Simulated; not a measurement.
Runs of the program on CsSnI3. The structure is cubic, space group Pm-3m (No. 221). Conventional cell: a = 6.206 Å, b = 6.206 Å, c = 6.206 Å, α = 90.00°, β = 90.00°, γ = 90.00°. Around Cs (site symmetry m-3m) lie 12 I at 4.39 Å. I (site symmetry 4/mmm) has 2 Sn at 3.10 Å as nearest neighbours. Around Sn (site symmetry m-3m) lie 6 I at 3.10 Å.

| level | gap on the mesh (eV) | pressure (GPa) | relaxed volume (Å³/atom) |
| --- | --- | --- | --- |
| PBE+D4 | 1.73 | 0.0 | (a) |
| PBEsol+D3(BJ) | 1.65 | 0.0 | (b) |
| RPBE+D4 | (c) | 0.0 | 47.72 |
| PBE+D3(BJ) | 1.73 | 0.0 | 46.88 |
| RPBE+D3(BJ) | 1.55 | 0.0 | 36.72 |

Alike in all rows: task relaxation of cell and atoms; potentials or basis built-in PAW; no spin polarisation; cell relaxed; k mesh 5 × 5 × 5; cutoff (eV) 420; smearing fermi-dirac 0.05 eV.

Q: Fill in the values left out.

A: (a) 46.84; (b) 43.67; (c) 1.76.

Caveats: odd divisions of the mesh miss points on the zone boundary, where band edges often lie, so the gap on the mesh can be too wide; the plane-wave basis is chosen anew once the cell has moved, so the energies of steps on either side of that aren't comparable; spin-orbit coupling is left out, which moves the levels of the heavy elements; the PAW data sets come from PBE, with cores solved anew for the run's functional, which leaves a small shift of forces and pressure (some runs); the volume moved by over 15 % (some runs); the volume moved by -23 % from the deposited cell, more than functionals usually miss (some runs).

A k mesh can miss the band edges, and the runs leave out spin-orbit coupling on Cs, I, Sn.

Wall-clock times with 5 atoms in the input: RPBE+D4 cell relaxation, 4.5 s; PBE+D3(BJ) cell relaxation, 5.1 s; PBE+D4 cell relaxation, 5.8 s; PBEsol+D3(BJ) cell relaxation, 6 s; RPBE+D3(BJ) cell relaxation, 8.1 s. They ran on 2 threads of AMD EPYC 9R45 (Zen 5). Launch command: `dft run input.yaml --threads 2 --pin off --max-ram 5632MiB --backend cpu --events-out ev --progress --plain --runs-dir out`. This isn't a like-for-like benchmark. The hosts were shared with other jobs. The program was a development build.
